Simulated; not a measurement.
Structure search for Ti3B4

These are results of an electronic-structure code, DFT PBE, scalar-relativistic, plane waves, PAW, not measurements. All cells share a 420 eV cutoff and Γ-centred k meshes spaced at most about 0.3 Å⁻¹ (about 0.25 or finer for metals, 2π included). No spin polarisation.

Energies over the elements count from the elements' standard structures at the same level, with no fitted energy shifts.

All energies are static (0 K, no zero-point motion). The comparison covers the computed candidates alone.

Invented guesses and database cells were relaxed alike, and ends that match in structure were merged. ΔE counts from the first row. Coordination counts B atoms around Ti (those within 1.25 times the shortest such distance or 1.15 times the sum of covalent radii, 1.27 where that leaves under three; a plus sign parts nearer from farther groups; a slash parts the counts of unlike sites). The ends were matched against large subsets of the Crystallography Open Database and the Materials Project, so a missing match doesn't prove that a structure is unreported.

```tsv
#	reached from	type and space group	atoms	Å³/atom	coordination	ΔE (meV/atom)	gap on mesh (eV)	in databases
1	a Materials Project cell	Immm (No. 71)	7	9.7	Ti 7/12	0	0.00	Materials Project
2	random cell	I4/mmm (No. 139)	7	10.2	Ti 8/4+8	474	0.00	no match
3	a relaxed cell, shaken at random and relaxed again	Cm (No. 8)	7	11.3	Ti 2+5/7	788	0.00	no match
4	random cell	Pm-3m (No. 221)	7	13.0	Ti 6	1383	0.00	no match
5	random cell	P6/mmm (No. 191)	7	12.4	Ti 2	2571	0.00	no match
```

The lowest: Space group Immm (No. 71), orthorhombic, a = 3.039 Å, b = 3.261 Å, c = 13.747 Å. Ti on a site of symmetry mm2 is surrounded by 6 B at 2.33–2.35 Å, 1 B at 2.52 Å and 6 Ti at 2.85–2.96 Å; Ti on a site of symmetry mmm has 12 B at 2.40–2.44 Å; B on its first site is surrounded by 2 B at 1.78 Å and 7 Ti at 2.35–2.52 Å; B on its second site is surrounded by 3 B at 1.77–1.78 Å and 6 Ti at 2.33–2.40 Å. Its energy over the elements is −0.94 eV/atom. A negative formation energy is needed for stability but isn't enough: competing phases decide. Materials Project cells can be hypothetical, and an observed structure of this formula, if there is one, may be missing.

```
Ti B
1.0
    -1.51966    1.63056    6.87350
     1.51966   -1.63056    6.87350
     1.51966    1.63056   -6.87350
Ti B
3 4
Direct
  0.18518 0.68517 0.50000
  0.81483 0.31483 0.50000
  0.00000 0.00000 0.00000
  0.36832 0.86832 0.50000
  0.63168 0.13168 0.50000
  0.43565 0.43565 0.00000
  0.56435 0.56435 0.00000
```

The second: Space group I4/mmm (No. 139), tetragonal, a = 5.206 Å, c = 5.274 Å. Ti on a site of symmetry -4m2 is surrounded by 8 B at 2.34 Å, 2 Ti at 2.64 Å and 4 Ti at 2.92 Å; Ti on a site of symmetry 4/mmm is surrounded by 4 B at 2.43 Å, 8 Ti at 2.92 Å and 8 B at 2.92 Å; B is surrounded by 2 B at 1.77 Å and 5 Ti at 2.34–2.43 Å. Counting B atoms around Ti, the first has Ti 7/12 and the second has Ti 8/4+8. The first holds B–B chains (shortest 1.77 Å); the second holds B–B units of three or more atoms (shortest 1.77 Å). Shaken at random and relaxed again, row 4 falls into row 3, 0.60 eV/atom lower, so it is a saddle point or a shallow minimum. Cells without such a test can be saddle points.

```
Ti B
1.0
    -2.60317    2.60317    2.63721
     2.60317   -2.60317    2.63721
     2.60317    2.60317   -2.63721
Ti B
3 4
Cartesian
  0.0000 2.6032 1.3186
  2.6032 0.0000 1.3186
  0.0000 0.0000 2.6372
  0.8840 0.8840 0.0000
  1.7191 1.7191 2.6372
  1.7191 -1.7191 2.6372
  -1.7191 1.7191 2.6372
```

Some structure types and database cells were kept out of the candidates from the start, so a known form may be missing.
